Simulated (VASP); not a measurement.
# CsHF2 (I4/mcm) in VASP: single point with PBE

Aim: the single point of CsHF2 with PBE.

Everything below comes from runs of VASP 6.6.1. Logs are shortened: lines on timing, memory, paths and dates and some standing lists are left out, and cuts for length are marked.

**1. The structure**

Symmetry: I4/mcm, No. 140, tetragonal system. Conventional cell: a = 6.113 Å, b = 6.113 Å, c = 7.778 Å, α = 90.00°, β = 90.00°, γ = 90.00°. Cs (site symmetry 422) has 8 F at 3.08 Å as nearest neighbours. Around H (site symmetry mmm) lie 2 F at 1.14 Å. F (site symmetry m2m) has 1 H at 1.14 Å as nearest neighbours.

The cell comes from a database or a generator and needn't be the stable form of this composition.

**2. Single point, PBE**

The input, INCAR:

```
  PREC = Accurate
  ENCUT = 520
  EDIFF = 1E-6
  ISMEAR = 0
  SIGMA = 0.1
  LREAL = F
  LASPH = T
  NELM = 80
  ALGO = Fast
  ISIF = 2
  LWAVE = F
  LCHARG = F
  GGA = PE
  NBANDS = 34
```

The input, KPOINTS:

```
Automatic mesh
0
Gamma
  4 4 4
```

The input, POSCAR:

```
CsHF2
1.0
   -3.0562978523      3.0562978523      3.8888250456
    3.0562978523     -3.0562978523      3.8888250456
    3.0562978523      3.0562978523     -3.8888250456
Cs H F
2 2 4
Direct
    0.7500000000      0.7500000000      0.0000000000
    0.2500000000      0.2500000000      0.0000000000
    0.5000000000      0.0000000000      0.5000000000
    0.0000000000      0.5000000000      0.5000000000
    0.3680136900      0.8680136900      0.2360273900
    0.8680136900      0.6319863100      0.5000000000
    0.6319863100      0.1319863100      0.7639726100
    0.1319863100      0.3680136900      0.5000000000
```

Potentials or basis: VASP PAW PBE potentials, release 64 (Cs_sv, H, F).

Started as:

```sh
$ cat potpaw_PBE.64/Cs_sv/POTCAR potpaw_PBE.64/H/POTCAR potpaw_PBE.64/F/POTCAR > POTCAR
$ mpirun -np 1 vasp_std > vasp.out
```

OUTCAR:

```text
PREC = Accurate
   ENCUT = 520
   EDIFF = 1E-6
   ISMEAR = 0
   LREAL = F
   LASPH = T
   NELM = 80
   ISIF = 2
   GGA = PE

 ion  position               nearest neighbor table
   1  0.750  0.750  0.000-
   2  0.250  0.250  0.000-
   3  0.500  0.000  0.500-   5 1.14   7 1.14
   4  0.000  0.500  0.500-   6 1.14   8 1.14
   5  0.368  0.868  0.236-   3 1.14
   6  0.868  0.632  0.500-   4 1.14
   7  0.632  0.132  0.764-   3 1.14
   8  0.132  0.368  0.500-   4 1.14

  LATTYP: Found a body centered tetragonal cell.
 ALAT       =     6.1125957046
 C/A-ratio  =     1.2723972707

  Lattice vectors:

 A1 = (  -3.0562978523,   3.0562978523,   3.8888250456)
 A2 = (   3.0562978523,  -3.0562978523,   3.8888250456)
 A3 = (   3.0562978523,   3.0562978523,  -3.8888250456)

Analysis of symmetry for initial positions (statically):
=====================================================================
 Subroutine PRICEL returns:
 Original cell was already a primitive cell.

 Routine SETGRP: Setting up the symmetry group for a
 body centered tetragonal supercell.

 Subroutine GETGRP returns: Found 16 space group operations
 (whereof  8 operations were pure point group operations)
 out of a pool of 16 trial point group operations.

The static configuration has the point symmetry C_4h.
 The point group associated with its full space group is D_4h.

Analysis of symmetry for dynamics (positions and initial velocities):
=====================================================================
 Subroutine PRICEL returns:
 Original cell was already a primitive cell.

 Routine SETGRP: Setting up the symmetry group for a
 body centered tetragonal supercell.

 Subroutine GETGRP returns: Found 16 space group operations
 (whereof  8 operations were pure point group operations)
 out of a pool of 16 trial point group operations.

The dynamic configuration has the point symmetry C_4h.
 The point group associated with its full space group is D_4h.

 Subroutine INISYM returns: Found 16 space group operations
 (whereof  8 operations are pure point group operations),
 and found     1 'primitive' translations

----------------------------------------------------------------------------------------

                                     Primitive cell

  volume of cell :     145.3014

  direct lattice vectors                    reciprocal lattice vectors
    -3.056297852  3.056297852  3.888825046     0.000000000  0.163596621  0.128573539
     3.056297852 -3.056297852  3.888825046     0.163596621  0.000000000  0.128573539
     3.056297852  3.056297852 -3.888825046     0.163596621  0.163596621  0.000000000

  length of vectors
     5.814195848  5.814195848  5.814195848     0.208074528  0.208074528  0.231360560

  position of ions in fractional coordinates (direct lattice)
     0.750000000  0.750000000  0.000000000
     0.250000000  0.250000000  0.000000000
     0.500000000  0.000000000  0.500000000
     0.000000000  0.500000000  0.500000000
     0.368013690  0.868013690  0.236027390
     0.868013690  0.631986310  0.500000000
     0.631986310  0.131986310  0.763972610
     0.131986310  0.368013690  0.500000000

  ion indices of the primitive-cell ions
   primitive index   ion index
                 1           1
                 2           2
                 3           3
                 4           4
                 5           5
                 6           6
                 7           7
                 8           8

----------------------------------------------------------------------------------------

 KPOINTS: Automatic mesh

Automatic generation of k-mesh.
 Grid dimensions read from file:
 generate k-points for:    4    4    4

 Generating k-lattice:

  Cartesian coordinates                     Fractional coordinates (reciprocal lattice)
     0.000000000  0.040899155  0.032143385     0.250000000  0.000000000  0.000000000
     0.040899155  0.000000000  0.032143385     0.000000000  0.250000000  0.000000000
     0.040899155  0.040899155  0.000000000     0.000000000  0.000000000  0.250000000

  Length of vectors
     0.052018632  0.052018632  0.057840140

  Shift w.r.t. Gamma in fractional coordinates (k-lattice)
     0.000000000  0.000000000  0.000000000

 Subroutine IBZKPT returns following result:
 ===========================================

 Found     13 irreducible k-points:

 Following reciprocal coordinates:
            Coordinates               Weight
  0.000000  0.000000  0.000000      1.000000
  0.250000 -0.000000  0.000000      8.000000
  0.500000 -0.000000  0.000000      4.000000
  0.250000  0.250000  0.000000      8.000000
  0.500000  0.250000 -0.000000     16.000000
 -0.250000  0.250000  0.000000      4.000000
  0.500000  0.500000  0.000000      2.000000
  0.250000  0.250000  0.250000      2.000000
 -0.250000  0.250000  0.250000      4.000000
  0.500000  0.500000  0.250000      4.000000
 -0.250000  0.500000  0.250000      8.000000
 -0.250000 -0.250000  0.250000      2.000000
  0.500000  0.500000  0.500000      1.000000
   k-points           NKPTS =     13   k-points in BZ     NKDIM =     13   number of bands    NBANDS=     34
   number of dos      NEDOS =    301   number of ions     NIONS =      8
   total plane-waves  NPLWV = 110592
   dimension x,y,z NGX =    48 NGY =   48 NGZ =   48
   dimension x,y,z NGXF=    96 NGYF=   96 NGZF=   96
   ions per type =               2   2   4
   NGX,Y,Z   is equivalent  to a cutoff of  13.72, 13.72, 13.72 a.u.
   NGXF,Y,Z  is equivalent  to a cutoff of  27.45, 27.45, 27.45 a.u.
 SYSTEM =  unknown system
   PREC   = accura    normal or accurate (medium, high low for compatibility)
   ISTART =      0    job   : 0-new  1-cont  2-samecut
   ICHARG =      2    charge: 1-file 2-atom 10-const
   ISPIN  =      1    spin polarized calculation?
   LNONCOLLINEAR =      F non collinear calculations
   LSORBIT =      F    spin-orbit coupling
   LASPH  =      T    aspherical Exc in radial PAW
   ENCUT  =  520.0 eV  38.22 Ry    6.18 a.u.  10.81 10.81 10.81*2*pi/ulx,y,z
   NELM   =     80;   NELMIN=  2; NELMDL= -5     # of ELM steps
   EDIFF  = 0.1E-05   stopping-criterion for ELM
   LREAL  =      F    real-space projection
   EDIFFG = 0.1E-04   stopping-criterion for IOM
   NSW    =      0    number of steps for IOM
   IBRION =     -1    ionic relax: 0-MD 1-quasi-New 2-CG
   NFREE  =      0    steps in history (QN), initial steepest desc. (CG)
   ISIF   =      2    stress and relaxation
   ISYM   =      2    0-nonsym 1-usesym 2-fastsym
   POTIM  = 0.5000    time-step for ionic-motion
   TEBEG  =    0.0;   TEEND  =   0.0 temperature during run
   PSTRESS=    0.0 pullay stress
   NELECT =      48.0000    total number of electrons
   NUPDOWN=      -1.0000    fix difference up-down
   EMIN   =  10.00;   EMAX   =-10.00  energy-range for DOS
   EFERMI =   0.00;   METHOD = LEGACY
   ISMEAR =     0;   SIGMA  =   0.10  broadening in eV -4-tet -1-fermi 0-gaus
   EFERMI_NEDOS =   21; number of points for ismear=-14 and -15
   IALGO  =     68    algorithm
   IMIX   =      4    mixing-type and parameters
     AMIX     =   0.40;   BMIX     =  1.00
     AMIX_MAG =   1.60;   BMIX_MAG =  1.00
  volume/ion in A,a.u.               =      18.16       122.57
  Fermi-wavevector in a.u.,A,eV,Ry     =   1.131702  2.138606 17.425647  1.280749
  Thomas-Fermi vector in A             =   2.268401
   LORBIT       =      0    0 simple, 1 ext, 2 COOP (PROOUT), +10 PAW based schemes
   GGA     = PE    functional components
   LHFCALC =     F    Hartree Fock is set to
   AEXX    =    0.0000 exact exchange contribution
   IVDW    =     0    specifies the selected vdW correction
   LEPSILON=     F    determine dielectric tensor
   LRPA    =     F    only Hartree local field effects (RPA)
 non-spin polarized calculation
 RMM-DIIS sequential band-by-band and
 Gauss-broadening in eV      SIGMA  =   0.10
  energy-cutoff  :      520.00
  volume of cell :      145.30
 maximum number of plane-waves:      3940
 NGX is ok and might be reduce to    48
   NGX = 21   NGY = 21   NGZ = 21

 number of electron      47.9999986 magnetization

 Free energy of the ion-electron system (eV)
  ---------------------------------------------------
  ext. energy  EPLUGINS =         0.00000000
  ---------------------------------------------------
  free energy    TOTEN  =       -33.85256901 eV

  energy without entropy =      -33.85256901  energy(sigma->0) =      -33.85256901

 E-fermi :  -2.1976     XC(G=0):  -8.2079

 val. band max:       -2.7279591721   @ k =   0.0000   0.0000   0.0000
 cond. band min:       3.9299067374   @ k =   0.0000   0.0000   0.0000
 fundamental gap:      6.6578659095
 Fermi energy:        -2.1976000507

 k-point     1 :       0.0000    0.0000    0.0000
  band No.  band energies     occupation
      1     -23.2779      2.00000
      2     -23.1480      2.00000
      3     -22.0000      2.00000
      4     -22.0000      2.00000
      5     -20.1630      2.00000
      6     -20.0324      2.00000
[... 26 lines left out ...]
     33       9.8390      0.00000
     34      11.2735      0.00000

 k-point     2 :       0.2500   -0.0000    0.0000
  band No.  band energies     occupation
      1     -23.2508      2.00000
      2     -23.1608      2.00000
      3     -22.0093      2.00000
      4     -22.0036      2.00000
      5     -20.1493      2.00000
      6     -20.0612      2.00000
[... 26 lines left out ...]
     33       8.9355      0.00000
     34       9.5472      0.00000
[... 368 lines left out ...]
     33       8.8627      0.00000
     34       9.5086      0.00000

 k-point    13 :       0.5000    0.5000    0.5000
  band No.  band energies     occupation
      1     -23.2286      2.00000
      2     -23.1555      2.00000
      3     -22.0060      2.00000
      4     -22.0060      2.00000
      5     -20.1605      2.00000
      6     -20.1166      2.00000
[... 26 lines left out ...]
     33       9.2882      0.00000
     34       9.7233      0.00000

------------------------ aborting loop because EDIFF is reached ----------------------------------------

  FORCE on cell =-STRESS in cart. coord.  units (eV):
  Direction    XX          YY          ZZ          XY          YZ          ZX
  --------------------------------------------------------------------------------------
  -------------------------------------------------------------------------------------
  Total        1.8307710      1.8307710      1.1871256      0.0000000      0.0000000      0.0000000
  in kB       20.1871428     20.1871428     13.0899350      0.0000000      0.0000000      0.0000000
  external PRESSURE =      17.8214068 kB  Pullay stress =       0.0000000 kB

 VOLUME and BASIS-vectors are now :
 -----------------------------------------------------------------------------
  energy-cutoff  :      520.00
  volume of cell :      145.30
      direct lattice vectors                 reciprocal lattice vectors
    -3.056297852  3.056297852  3.888825046     0.000000000  0.163596621  0.128573539
     3.056297852 -3.056297852  3.888825046     0.163596621  0.000000000  0.128573539
     3.056297852  3.056297852 -3.888825046     0.163596621  0.163596621  0.000000000

 POSITION                                       TOTAL-FORCE (eV/Angst)
 -----------------------------------------------------------------------------------
      0.00000      0.00000      5.83324         0.000000     -0.000000     -0.000000
      0.00000      0.00000      1.94441         0.000000     -0.000000     -0.000000
      0.00000      3.05630      0.00000         0.000000     -0.000000     -0.000000
      3.05630      0.00000      0.00000         0.000000     -0.000000     -0.000000
      2.24952     -0.80678      3.88883        -0.175084     -0.175084      0.000000
      0.80678      2.24952      3.88883         0.175084     -0.175084     -0.000000
      0.80678      3.86308      0.00000         0.175084      0.175084     -0.000000
      2.24952      0.80678      0.00000        -0.175084      0.175084     -0.000000
 -----------------------------------------------------------------------------------
    total drift:                               -0.000000     -0.000000      0.000000

  FREE ENERGIE OF THE ION-ELECTRON SYSTEM (eV)
  ---------------------------------------------------
  free  energy   TOTEN  =       -33.8525690118 eV

  energy  without entropy=      -33.8525690118  energy(sigma->0) =      -33.85256901
```

It took 48 s on 1 thread of Intel Xeon 6975P-C (Granite Rapids), shared host; peak memory 0.34 GiB.

Results:

| Item | Value |
| --- | --- |
| Free energy | -33.8526 eV |
| Pressure | 1.8 GPa |
| Largest force | 0.248 eV/Å |
| Band gap on the k mesh | 6.66 eV, direct |

Forces in eV/Å, atoms in the order of the input:
```
Cs   0.000  0.000  0.000
Cs   0.000  0.000  0.000
H    0.000  0.000  0.000
H    0.000  0.000  0.000
F   -0.175 -0.175  0.000
F    0.175 -0.175  0.000
F    0.175  0.175  0.000
F   -0.175  0.175  0.000
```

Stress tensor (GPa, compression positive):
```
2.02 0.00 0.00
0.00 2.02 0.00
0.00 0.00 1.31
```

Caveat: spin-orbit coupling is left out, which moves the levels of the heavy elements.
